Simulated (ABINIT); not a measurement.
Input of an ABINIT 10.8.3 (patched build) run:

run.abi

```
# Datasets: ground state, then fixed potential
ndtset 2

# Pseudopotentials
pp_dirpath "./"
pseudos "As.GGA_PBE-JTH.xml, Al.GGA_PBE-JTH.xml"

# Structure
acell 3*1.0 Angstrom
rprim
     0.0000000000     2.8304000000     2.8304000000
     2.8304000000     0.0000000000     2.8304000000
     2.8304000000     2.8304000000     0.0000000000
ntypat 2
znucl 33 13
natom 2
typat 1 2
xred
     0.7500000000     0.7500000000     0.7500000000
     0.0000000000     0.0000000000     0.0000000000

# Plane-wave basis
ecut 20.0
pawecutdg 40.0

# Exchange and correlation
ixc -116133

# Bands and occupations
occopt 3
tsmear 0.00183747

# SCF cycle
nstep 100

# Output
iomode 3
prtwf 0
prteig 0
prtebands 0
enunit 1
prtden1 1
prtvha1 1
prtvclmb1 1
prtpot1 1

# Dataset 1
kptopt1 1
ngkpt1 8 8 8
nshiftk1 1
shiftk1 0.0 0.0 0.0
nband1 13
tolvrs1 1.0e-9

# Dataset 2: bands along G-X-W-K-G-L-U-W-L-K
iscf2 -2
getden2 1
nband2 17
nbdbuf2 2
tolwfr2 1.0e-12
kptopt2 -9
ndivsm2 6
prteig2 1
prtvol2 -3
kptbounds2
     0.0000000000     0.0000000000     0.0000000000
     0.5000000000     0.0000000000     0.5000000000
     0.5000000000     0.2500000000     0.7500000000
     0.3750000000     0.3750000000     0.7500000000
     0.0000000000     0.0000000000     0.0000000000
     0.5000000000     0.5000000000     0.5000000000
     0.6250000000     0.2500000000     0.6250000000
     0.5000000000     0.2500000000     0.7500000000
     0.5000000000     0.5000000000     0.5000000000
     0.3750000000     0.3750000000     0.7500000000
```

Potentials or basis: JTH PAW PBE v2.0.

Command:

```console
$ abinit run.abi > log 2>&1
```

Problem. Estimate the pressure.

Solution. 0.7 GPa.

Problem. What does it give for the band gap on the k mesh?

Solution. 1.32 eV, indirect (least direct gap 1.95 eV).

Problem. Predict the band gap along the path.

Solution. 1.32 eV, indirect (least direct gap 1.95 eV).

Levels at the corners of the path, in eV from the valence-band top:
| point | band 7 | band 8 | band 9 | band 10 | band 11 | band 12 |
| --- | --- | --- | --- | --- | --- | --- |
| Γ | 0.00 | 0.00 | 0.00 | 1.95 | 4.26 | 4.26 |
| X | -5.44 | -2.19 | -2.19 | 1.32 | 2.22 | 10.27 |
| W | -5.09 | -3.22 | -2.86 | 4.24 | 5.62 | 5.64 |
| K | -5.18 | -3.46 | -1.81 | 2.15 | 4.91 | 8.13 |
| Γ | 0.00 | 0.00 | 0.00 | 1.95 | 4.26 | 4.26 |
| L | -5.60 | -0.83 | -0.83 | 2.07 | 4.64 | 4.64 |
| U | -5.18 | -3.46 | -1.81 | 2.15 | 4.91 | 8.13 |
| W | -5.09 | -3.22 | -2.86 | 4.24 | 5.62 | 5.64 |
| L | -5.60 | -0.83 | -0.83 | 2.07 | 4.64 | 4.64 |
| K | -5.18 | -3.46 | -1.81 | 2.15 | 4.91 | 8.13 |

Caveat: the PAW data sets were made with another functional, which shifts forces and pressure a little.

Time and hardware: the PBEsol band structure behind this (2 atoms in its input) took 59 s of wall time on one thread of Arm Neoverse V1. The host was shared with other jobs.
